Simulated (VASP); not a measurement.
# YH3O3 (P6_3/m) in VASP: single point with PBE

Aim: the single point of YH3O3 with PBE.

Everything below comes from runs of VASP 6.6.1. Logs are shortened: lines on timing, memory, paths and dates and some standing lists are left out, and cuts for length are marked.

## (1) The undisturbed crystal

It takes space group P6_3/m (No. 176, hexagonal). Conventional cell: a = 6.261 Å, b = 6.261 Å, c = 3.544 Å, α = 90.00°, β = 90.00°, γ = 120.00°. Y (site symmetry -6) has 9 O at 2.41 to 2.44 Å and 6 H at 2.75 Å as nearest neighbours. H (site symmetry m) has 1 O at 0.82 Å as nearest neighbours. O (site symmetry m) has 1 H at 0.82 Å as nearest neighbours.

## (2) Single point, PBE (ions relaxed at fixed cell)

File INCAR:

```
SYSTEM = YH3O3
PREC = Accurate
ENCUT = 520
EDIFF = 1E-7
ISMEAR = -1
SIGMA = 0.02
LREAL = .False.
LASPH = .True.
NELM = 80
ALGO = Normal
ISIF = 2
LWAVE = .False.
LCHARG = .False.
GGA = PE
NBANDS = 45
```

File KPOINTS:

```
Automatic mesh
0
Gamma
  5 5 7
  0 0 0
```

File POSCAR:

```
YH3O3
1.0
    6.2610021421      0.0000000000      0.0000000000
   -3.1305010710      5.4221869082      0.0000000000
    0.0000000000      0.0000000000      3.5440000000
Y H O
2 6 6
Direct
    0.3333333333      0.6666666667      0.2500000000
    0.6666666667      0.3333333333      0.7500000000
    0.2753696155      0.1351330996      0.2500000000
    0.1402365159      0.2753696155      0.7500000000
    0.8648669004      0.1402365159      0.2500000000
    0.7246303845      0.8648669004      0.7500000000
    0.8597634841      0.7246303845      0.2500000000
    0.1351330996      0.8597634841      0.7500000000
    0.3947375594      0.3102946984      0.2500000000
    0.0844428610      0.3947375594      0.7500000000
    0.6897053016      0.0844428610      0.2500000000
    0.6052624406      0.6897053016      0.7500000000
    0.9155571390      0.6052624406      0.2500000000
    0.3102946984      0.9155571390      0.7500000000
```

Potentials or basis: VASP PAW PBE potentials, release 64 (Y_sv, H, O).

Started as:

```
$ cat potpaw_PBE.64/Y_sv/POTCAR potpaw_PBE.64/H/POTCAR potpaw_PBE.64/O/POTCAR > POTCAR
$ mpirun -np 1 vasp_std > vasp.out
```

OUTCAR:

```text
SYSTEM = YH3O3
   PREC = Accurate
   ENCUT = 520
   EDIFF = 1E-7
   ISMEAR = -1
   LREAL = .False.
   LASPH = .True.
   NELM = 80
   ISIF = 2
   GGA = PE

 ion  position               nearest neighbor table
   1  0.333  0.667  0.250-  14 2.41  14 2.41  10 2.41  10 2.41  12 2.41  12 2.41  13 2.45  11 2.45
                             9 2.45   2 4.03   2 4.03   2 4.03   2 4.03   2 4.03   2 4.03
   2  0.667  0.333  0.750-  11 2.41  11 2.41  13 2.41  13 2.41   9 2.41   9 2.41  10 2.45  14 2.45
                            12 2.45   1 4.03   1 4.03   1 4.03   1 4.03   1 4.03   1 4.03
   3  0.275  0.135  0.250-   9 0.97
   4  0.140  0.275  0.750-  10 0.97
   5  0.865  0.140  0.250-  11 0.97
   6  0.725  0.865  0.750-  12 0.97
   7  0.860  0.725  0.250-  13 0.97
   8  0.135  0.860  0.750-  14 0.97
   9  0.395  0.310  0.250-   3 0.97   2 2.41   2 2.41   1 2.45
  10  0.084  0.395  0.750-   4 0.97   1 2.41   1 2.41   2 2.45
  11  0.690  0.084  0.250-   5 0.97   2 2.41   2 2.41   1 2.45
  12  0.605  0.690  0.750-   6 0.97   1 2.41   1 2.41   2 2.45
  13  0.916  0.605  0.250-   7 0.97   2 2.41   2 2.41   1 2.45
  14  0.310  0.916  0.750-   8 0.97   1 2.41   1 2.41   2 2.45

  LATTYP: Found a hexagonal cell.
 ALAT       =     6.2610021421
 C/A-ratio  =     0.5660435693

  Lattice vectors:

 A1 = (   6.2610021421,   0.0000000000,   0.0000000000)
 A2 = (  -3.1305010710,   5.4221869082,   0.0000000000)
 A3 = (   0.0000000000,   0.0000000000,   3.5440000000)

Analysis of symmetry for initial positions (statically):
=====================================================================
 Subroutine PRICEL returns:
 Original cell was already a primitive cell.

 Routine SETGRP: Setting up the symmetry group for a
 hexagonal supercell.

 Subroutine GETGRP returns: Found 12 space group operations
 (whereof  6 operations were pure point group operations)
 out of a pool of 24 trial point group operations.

The static configuration has the point symmetry S_6 .
 The point group associated with its full space group is C_6h.

Analysis of symmetry for dynamics (positions and initial velocities):
=====================================================================
 Subroutine PRICEL returns:
 Original cell was already a primitive cell.

 Routine SETGRP: Setting up the symmetry group for a
 hexagonal supercell.

 Subroutine GETGRP returns: Found 12 space group operations
 (whereof  6 operations were pure point group operations)
 out of a pool of 24 trial point group operations.

The dynamic configuration has the point symmetry S_6 .
 The point group associated with its full space group is C_6h.

 Subroutine INISYM returns: Found 12 space group operations
 (whereof  6 operations are pure point group operations),
 and found     1 'primitive' translations

----------------------------------------------------------------------------------------

                                     Primitive cell

  volume of cell :     120.3129

  direct lattice vectors                    reciprocal lattice vectors
     6.261002142  0.000000000  0.000000000     0.159718840  0.092213715  0.000000000
    -3.130501071  5.422186908  0.000000000     0.000000000  0.184427431  0.000000000
     0.000000000  0.000000000  3.544000000     0.000000000  0.000000000  0.282167043

  length of vectors
     6.261002142  6.261002142  3.544000000     0.184427431  0.184427431  0.282167043

  position of ions in fractional coordinates (direct lattice)
     0.333333333  0.666666667  0.250000000
     0.666666667  0.333333333  0.750000000
     0.275369615  0.135133100  0.250000000
     0.140236516  0.275369615  0.750000000
     0.864866900  0.140236516  0.250000000
     0.724630385  0.864866900  0.750000000
     0.859763484  0.724630385  0.250000000
     0.135133100  0.859763484  0.750000000
     0.394737559  0.310294698  0.250000000
     0.084442861  0.394737559  0.750000000
     0.689705302  0.084442861  0.250000000
     0.605262441  0.689705302  0.750000000
     0.915557139  0.605262441  0.250000000
     0.310294698  0.915557139  0.750000000

  ion indices of the primitive-cell ions
   primitive index   ion index
                 1           1
                 2           2
                 3           3
                 4           4
                 5           5
                 6           6
                 7           7
                 8           8
                 9           9
                10          10
                11          11
                12          12
                13          13
                14          14

----------------------------------------------------------------------------------------

 KPOINTS: Automatic mesh

Automatic generation of k-mesh.
 Grid dimensions read from file:
 generate k-points for:    5    5    7

 Generating k-lattice:

  Cartesian coordinates                     Fractional coordinates (reciprocal lattice)
     0.031943768  0.018442743  0.000000000     0.200000000 -0.000000000  0.000000000
     0.000000000  0.036885486  0.000000000     0.000000000  0.200000000  0.000000000
     0.000000000  0.000000000  0.040309578     0.000000000  0.000000000  0.142857143

  Length of vectors
     0.036885486  0.036885486  0.040309578

  Shift w.r.t. Gamma in fractional coordinates (k-lattice)
     0.000000000  0.000000000  0.000000000

 Subroutine IBZKPT returns following result:
 ===========================================

 Found     20 irreducible k-points:

 Following reciprocal coordinates:
            Coordinates               Weight
  0.000000  0.000000  0.000000      1.000000
  0.200000  0.000000  0.000000      6.000000
  0.400000  0.000000  0.000000      6.000000
  0.200000  0.200000  0.000000      6.000000
  0.400000  0.200000  0.000000      6.000000
  0.000000  0.000000  0.142857      2.000000
[... 12 lines left out ...]
  0.200000  0.200000  0.428571     12.000000
  0.400000  0.200000  0.428571     12.000000
   k-points           NKPTS =     20   k-points in BZ     NKDIM =     20   number of bands    NBANDS=     45
   number of dos      NEDOS =    301   number of ions     NIONS =     14
   total plane-waves  NPLWV =  64512
   dimension x,y,z NGX =    48 NGY =   48 NGZ =   28
   dimension x,y,z NGXF=    96 NGYF=   96 NGZF=   56
   ions per type =               2   6   6
   NGX,Y,Z   is equivalent  to a cutoff of  12.75, 12.75, 13.13 a.u.
   NGXF,Y,Z  is equivalent  to a cutoff of  25.49, 25.49, 26.27 a.u.
 SYSTEM =  YH3O3
   PREC   = accura    normal or accurate (medium, high low for compatibility)
   ISTART =      0    job   : 0-new  1-cont  2-samecut
   ICHARG =      2    charge: 1-file 2-atom 10-const
   ISPIN  =      1    spin polarized calculation?
   LNONCOLLINEAR =      F non collinear calculations
   LSORBIT =      F    spin-orbit coupling
   LASPH  =      T    aspherical Exc in radial PAW
   ENCUT  =  520.0 eV  38.22 Ry    6.18 a.u.  11.64 11.64  6.59*2*pi/ulx,y,z
   NELM   =     80;   NELMIN=  2; NELMDL= -5     # of ELM steps
   EDIFF  = 0.1E-06   stopping-criterion for ELM
   LREAL  =      F    real-space projection
   EDIFFG = 0.1E-05   stopping-criterion for IOM
   NSW    =      0    number of steps for IOM
   IBRION =     -1    ionic relax: 0-MD 1-quasi-New 2-CG
   NFREE  =      0    steps in history (QN), initial steepest desc. (CG)
   ISIF   =      2    stress and relaxation
   ISYM   =      2    0-nonsym 1-usesym 2-fastsym
   POTIM  = 0.5000    time-step for ionic-motion
   TEBEG  =    0.0;   TEEND  =   0.0 temperature during run
   PSTRESS=    0.0 pullay stress
   NELECT =      64.0000    total number of electrons
   NUPDOWN=      -1.0000    fix difference up-down
   EMIN   =  10.00;   EMAX   =-10.00  energy-range for DOS
   EFERMI =   0.00;   METHOD = LEGACY
   ISMEAR =    -1;   SIGMA  =   0.02  broadening in eV -4-tet -1-fermi 0-gaus
   EFERMI_NEDOS =   21; number of points for ismear=-14 and -15
   IALGO  =     38    algorithm
   IMIX   =      4    mixing-type and parameters
     AMIX     =   0.40;   BMIX     =  1.00
     AMIX_MAG =   1.60;   BMIX_MAG =  1.00
  volume/ion in A,a.u.               =       8.59        57.99
  Fermi-wavevector in a.u.,A,eV,Ry     =   1.326470  2.506665 23.939764  1.759523
  Thomas-Fermi vector in A             =   2.455854
   LORBIT       =      0    0 simple, 1 ext, 2 COOP (PROOUT), +10 PAW based schemes
   GGA     = PE    functional components
   LHFCALC =     F    Hartree Fock is set to
   AEXX    =    0.0000 exact exchange contribution
   IVDW    =     0    specifies the selected vdW correction
   LEPSILON=     F    determine dielectric tensor
   LRPA    =     F    only Hartree local field effects (RPA)
 non-spin polarized calculation
  energy-cutoff  :      520.00
  volume of cell :      120.31
 maximum number of plane-waves:      3283
 NGX is ok and might be reduce to    48
   NGX = 23   NGY = 23   NGZ = 13

 number of electron      64.0000002 magnetization

 Free energy of the ion-electron system (eV)
  ---------------------------------------------------
  ext. energy  EPLUGINS =         0.00000000
  ---------------------------------------------------
  free energy    TOTEN  =       -90.17047997 eV

  energy without entropy =      -90.17047997  energy(sigma->0) =      -90.17047997

 E-fermi :   1.8708     XC(G=0): -10.2484

 val. band max:        1.3438984730   @ k =   0.0000   0.0000   0.0000
 cond. band min:       5.1660022069   @ k =   0.0000   0.0000   0.0000
 fundamental gap:      3.8221037338
 Fermi energy:         1.8708345918

 k-point     1 :       0.0000    0.0000    0.0000
  band No.  band energies     occupation
      1     -38.5864      2.00000
      2     -38.5629      2.00000
      3     -19.1558      2.00000
      4     -19.1558      2.00000
      5     -18.8043      2.00000
      6     -18.8043      2.00000
[... 36 lines left out ...]
     43       9.8791      0.00000
     44      11.0822      0.00000

 k-point     2 :       0.2000    0.0000    0.0000
  band No.  band energies     occupation
      1     -38.5844      2.00000
      2     -38.5649      2.00000
      3     -19.2095      2.00000
      4     -19.1804      2.00000
      5     -18.8311      2.00000
      6     -18.7447      2.00000
[... 36 lines left out ...]
     43      10.0336      0.00000
     44      10.3429      0.00000

 k-point     3 :       0.4000    0.0000    0.0000
  band No.  band energies     occupation
      1     -38.5798      2.00000
      2     -38.5694      2.00000
      3     -19.2749      2.00000
      4     -19.2258      2.00000
      5     -18.8562      2.00000
      6     -18.6699      2.00000
[... 36 lines left out ...]
     43       9.9723      0.00000
     44      10.1690      0.00000

 k-point     4 :       0.2000    0.2000    0.0000
  band No.  band energies     occupation
      1     -38.5809      2.00000
      2     -38.5683      2.00000
      3     -19.2994      2.00000
      4     -19.1580      2.00000
      5     -18.8975      2.00000
      6     -18.6606      2.00000
[... 694 lines left out ...]
     43       9.9070      0.00000
     44      10.0852      0.00000

 k-point    19 :       0.2000    0.2000    0.4286
  band No.  band energies     occupation
      1     -38.5455      2.00000
      2     -38.5427      2.00000
      3     -19.3736      2.00000
      4     -19.3624      2.00000
      5     -18.7921      2.00000
      6     -18.6642      2.00000
[... 36 lines left out ...]
     43       9.9327      0.00000
     44      10.1126      0.00000

 k-point    20 :       0.4000    0.2000    0.4286
  band No.  band energies     occupation
      1     -38.5447      2.00000
      2     -38.5436      2.00000
      3     -19.3846      2.00000
      4     -19.3819      2.00000
      5     -18.8094      2.00000
      6     -18.6436      2.00000
[... 36 lines left out ...]
     43       9.8884      0.00000
     44      10.2167      0.00000
 [bands above 44 left out]

------------------------ aborting loop because EDIFF is reached ----------------------------------------

  FORCE on cell =-STRESS in cart. coord.  units (eV):
  Direction    XX          YY          ZZ          XY          YZ          ZX
  --------------------------------------------------------------------------------------
  -------------------------------------------------------------------------------------
  Total        2.0887749      2.0887749      1.2542735     -0.0000031      0.0000000      0.0000000
  in kB       27.8157112     27.8157112     16.7028572     -0.0000414      0.0000000      0.0000000
  external PRESSURE =      24.1114265 kB  Pullay stress =       0.0000000 kB

 VOLUME and BASIS-vectors are now :
 -----------------------------------------------------------------------------
  energy-cutoff  :      520.00
  volume of cell :      120.31
      direct lattice vectors                 reciprocal lattice vectors
     6.261002142  0.000000000  0.000000000     0.159718840  0.092213715  0.000000000
    -3.130501071  5.422186908  0.000000000     0.000000000  0.184427431  0.000000000
     0.000000000  0.000000000  3.544000000     0.000000000  0.000000000  0.282167043

 POSITION                                       TOTAL-FORCE (eV/Angst)
 -----------------------------------------------------------------------------------
     -0.00000      3.61479      0.88600        -0.000000      0.000000     -0.000000
      3.13050      1.80740      2.65800        -0.000000     -0.000000     -0.000000
      1.30106      0.73272      0.88600        -0.022559     -0.122272     -0.000000
      0.01598      1.49311      2.65800         0.094611     -0.080673     -0.000000
      4.97592      0.76039      0.88600         0.117171      0.041599     -0.000000
      1.82945      4.68947      2.65800         0.022559      0.122272      0.000000
      3.11452      3.92908      0.88600        -0.094611      0.080673     -0.000000
     -1.84542      4.66180      2.65800        -0.117171     -0.041599     -0.000000
      1.50007      1.68248      0.88600         0.004847      0.112580      0.000000
     -0.70703      2.14034      2.65800        -0.095074      0.060488     -0.000000
      4.05390      0.45786      0.88600        -0.099921     -0.052093     -0.000000
      1.63043      3.73971      2.65800        -0.004847     -0.112580      0.000000
      3.83753      3.28185      0.88600         0.095074     -0.060488      0.000000
     -0.92340      4.96432      2.65800         0.099921      0.052093     -0.000000
 -----------------------------------------------------------------------------------
    total drift:                                0.000000     -0.000000      0.000000

  FREE ENERGIE OF THE ION-ELECTRON SYSTEM (eV)
  ---------------------------------------------------
  free  energy   TOTEN  =       -90.1704799721 eV

  energy  without entropy=      -90.1704799721  energy(sigma->0) =      -90.17047997
```

Run time: 88 s. Hardware: 1 thread of AMD EPYC 9R45 (Zen 5), shared host; peak memory 0.27 GiB.

Results:

```
Free energy            : -90.1705 eV
Pressure               : 2.4 GPa
Largest force          : 0.124 eV/Å
Band gap on the k mesh : 3.82 eV, direct
```

Forces on the atoms (eV/Å):
```
Y    0.000  0.000  0.000
Y    0.000  0.000  0.000
H   -0.023 -0.122  0.000
H    0.095 -0.081  0.000
H    0.117  0.042  0.000
H    0.023  0.122  0.000
H   -0.095  0.081  0.000
H   -0.117 -0.042  0.000
O    0.005  0.113  0.000
O   -0.095  0.060  0.000
O   -0.100 -0.052  0.000
O   -0.005 -0.113  0.000
O    0.095 -0.060  0.000
O    0.100  0.052  0.000
```

Caveat: an odd mesh through Γ misses points on the zone boundary, where band edges often lie.
